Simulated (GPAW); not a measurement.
A run of GPAW 26.7.0 is set up as follows.

File run.py:

```python
from ase.filters import FrechetCellFilter
from ase.io import read, write
from ase.optimize import BFGS
from gpaw import GPAW, PW

atoms = read('YHg.xyz')

calc = GPAW(mode=PW(600),
            xc='MGGA_X_R2SCAN+MGGA_C_R2SCAN',
            kpts={'size': (7, 7, 7), 'gamma': True},
            occupations={'name': 'fermi-dirac', 'width': 0.05},
            nbands=22,
            convergence={'density': 1e-05, 'forces': 0.0001},
            maxiter=150,
            txt='gpaw.txt')
atoms.calc = calc
opt = BFGS(FrechetCellFilter(atoms), trajectory='relax.traj', logfile='-')
done = opt.run(fmax=0.02, steps=60)
calc.write('gs.gpw')
write('result.traj', atoms)
print('Converged:', done)
print('Cell:', atoms.cell.cellpar().round(4))
print('Volume:', round(atoms.get_volume(), 4))
print(atoms.get_scaled_positions().round(5))
```

The input YHg.xyz:

```xyz
2
Lattice="3.6800000000 0.0000000000 0.0000000000 0.0000000000 3.6800000000 0.0000000000 0.0000000000 0.0000000000 3.6800000000" Properties=species:S:1:pos:R:3 pbc="T T T"
Hg     0.0000000000      0.0000000000      0.0000000000
Y      1.8400000000      1.8400000000      1.8400000000
```

Potentials or basis: GPAW PAW data sets (gpaw-data 1.2.1), pw.

The run is started by

```bash
$ OMP_NUM_THREADS=1 python run.py
```

(1) Estimate the band gap on the k mesh.

(2) What does it give for the space group after relaxing (to 0.05 Å)?

(3) What does it give for the relaxed volume?

Answers

(1) none (metal or under the smearing width).

(2) Pm-3m (No. 221).

(3) 25.52 Å³/atom.

Caveat: the real-space grid changes only in steps as the cell moves; the PAW data sets were made with another functional, which shifts forces and pressure a little.

Time and hardware: the r2SCAN cell relaxation behind this (2 atoms in its input) needed 2.4 min of wall time on one thread of Arm Neoverse V2. The host was shared with other jobs.
